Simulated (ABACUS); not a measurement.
## InTe: single point with PBE

InTe:

```
Te In
1.0
     0.00000    3.08000    3.08000
     3.08000    0.00000    3.08000
     3.08000    3.08000    0.00000
Te In
1 1
Direct
  0.50000 0.50000 0.50000
  0.00000 0.00000 0.00000
```

```json
{"Program": "ABACUS 3.10.1", "Task": "single point", "Functional": "PBE", "Potentials or basis": "PseudoDojo NC SR 0.4.1 PBE standard", "Cutoff": "1361 eV", "Density cutoff": "5442 eV", "Basis": "DZP LCAO (the cutoffs set its grid)", "k mesh": "8 × 8 × 8", "Occupations": "fermi-dirac, width 0.05 eV", "Spin": "no spin polarisation"}
```

The pressure is 3.7 GPa and the band gap on the k mesh is none (metal or under the smearing width). The mulliken charges are Te -0.04; In +0.04 e.

Levels at points of the mesh, in eV from the Fermi level:
| k point | band 10 | band 11 | band 12 | band 13 | band 14 | band 15 | band 16 | band 17 | band 18 | band 19 |
| --- | --- | --- | --- | --- | --- | --- | --- | --- | --- | --- |
| (0.00, 0.00, 0.00) | -14.88 | -12.73 | -2.34 | -1.70 | -1.70 | -1.70 | 5.47 | 5.47 | 5.47 | 5.54 |
| (0.50, 0.50, 0.50) | -14.85 | -11.57 | -7.12 | -1.50 | -1.50 | 1.20 | 1.84 | 1.84 | 2.10 | 9.73 |
| (0.50, 0.50, 0.00) | -14.84 | -10.96 | -5.39 | -4.15 | -3.38 | -3.38 | 2.84 | 7.11 | 7.11 | 8.11 |

Wall time 6.3 s on 4 MPI ranks on AMD EPYC 7B13 (Zen 3), on a shared host, peak memory 0.44 GiB a rank.

Caveat: the atomic orbitals were generated for these runs and aren't a published set; Mulliken charges move with the basis; the basis of atomic orbitals isn't converged, which shifts pressures, moduli and gaps. Spin-orbit coupling is left out, which matters for the levels of Te.
